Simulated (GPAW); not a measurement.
SiO2:

```
CELL_PARAMETERS angstrom
4.91656 0.00000 0.00000
-2.45828 4.25786 0.00000
0.00000 0.00000 5.43163
ATOMIC_POSITIONS crystal
Si 0.46880 0.00000 0.66667
Si 0.53120 0.53120 0.00000
Si 0.00000 0.46880 0.33333
O 0.73144 0.14454 0.45218
O 0.85546 0.58690 0.11885
O 0.41310 0.26856 0.78551
O 0.26856 0.41310 0.21449
O 0.58690 0.85546 0.88115
O 0.14454 0.73144 0.54782
```

The cell comes from a database or a generator and needn't be the stable form of this composition.

Base run:

* Program: GPAW 26.7.0
* Functional: LDA
* Potentials or basis: the program's PAW data sets (release 1.2.1) made for this functional
* Cutoff: 800 eV
* Basis: pw
* k mesh: 4 × 4 × 4
* Occupations: fermi-dirac, width 0.05 eV
* Spin: no spin polarisation

Its results: band gap on the k mesh 5.78 eV, indirect (least direct gap 6.07 eV); pressure 1.9 GPa; largest force 0.214 eV/Å.

Question: The run is repeated on the same cell with these changes: functional from LDA to PBEsol; potentials or basis from the program's PAW data sets (release 1.2.1) made for this functional to PAW data sets generated in the run's folder for this functional. What comes out?

Answer: Band gap on the k mesh 5.90 eV, indirect (least direct gap 6.19 eV); pressure 6.2 GPa; largest force 0.429 eV/Å.

Wall times with 9 atoms in the input: LDA band structure, 6.8 min; PBEsol band structure, 7.7 min. They ran on one thread of Arm Neoverse V2. The times give a sense of scale, and aren't a controlled comparison. The hosts were shared, so the times are rough.
